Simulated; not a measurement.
Write the native input for the program that does the following.

```
Task                  : relaxation of cell and atoms
Functional            : PBEsol
Potentials or basis   : built-in PAW
Cutoff                : 420 eV (not typed: the program's choice for these potentials)
k mesh                : 9 × 9 × 9
Occupations           : fermi-dirac, width 0.05 eV
Spin                  : no spin polarisation
Target pressure       : 5 GPa
Target pressure (GPa) : 5
```

The system is LaSi3Ir.

```
Ir La Si
1.0
    -2.13900    2.13900    4.91500
     2.13900   -2.13900    4.91500
     2.13900    2.13900   -4.91500
Ir La Si
1 1 3
Direct
  0.65530 0.65530 0.00000
  0.00000 0.00000 0.00000
  0.41120 0.41120 0.00000
  0.26150 0.76150 0.50000
  0.76150 0.26150 0.50000
```

One way to write it, as run:

input.yaml

```yaml
crystal:
  lattice:
    - [-2.139, 2.139, 4.915]
    - [2.139, -2.139, 4.915]
    - [2.139, 2.139, -4.915]
  atoms:
    - { symbol: Ir, position: [0.6553, 0.6553, 0.0] }
    - { symbol: La, position: [0.0, 0.0, 0.0] }
    - { symbol: Si, position: [0.4112, 0.4112, 0.0] }
    - { symbol: Si, position: [0.2615, 0.7615, 0.5] }
    - { symbol: Si, position: [0.7615, 0.2615, 0.5] }
hamiltonian:
  xc: pbesol
  pseudopotentials: { kind: paw }
kpoints:
  mp_grid: { grid: [9, 9, 9] }
scf:
  occupations: { method: fermi_dirac, width: 0.05 }
output:
  forces: true
  stress: true
  eigenvalues: true
relax:
  f_tol: 0.01
  max_steps: 40
  cell: { stress_tol: 0.05, p_target: 5.0 }
```

Potentials or basis: built-in PAW.

Run with:

```bash
$ dft run input.yaml --threads 2 --pin off --max-ram 5632MiB --backend cpu --events-out ev --progress --plain --runs-dir out
```

Results of the run:

- Relaxed volume: 17.16 Å³/atom
- Relaxed cell: a = 5.696 Å, b = 5.696 Å, c = 5.696 Å, α = 136.71°, β = 136.71°, γ = 62.89°
- Space group after relaxing (to 0.05 Å): I4mm (No. 107)
- Energy change on relaxing (the enthalpy is what falls): +7.0 meV/atom
- Ionic steps: 6
- Pressure after relaxing: 5.0 GPa
- Largest force after relaxing: 0.005 eV/Å
- Band gap on the k mesh: none (metal or under the smearing width)

Caveat: the plane-wave basis is chosen anew once the cell has moved, so the energies of steps on either side of that aren't comparable; the PAW data sets come from PBE, with cores solved anew for the run's functional, which leaves a small shift of forces and pressure.

It took 56 s on 2 threads of Arm Neoverse V2, on a shared host, peak memory 0.48 GiB.
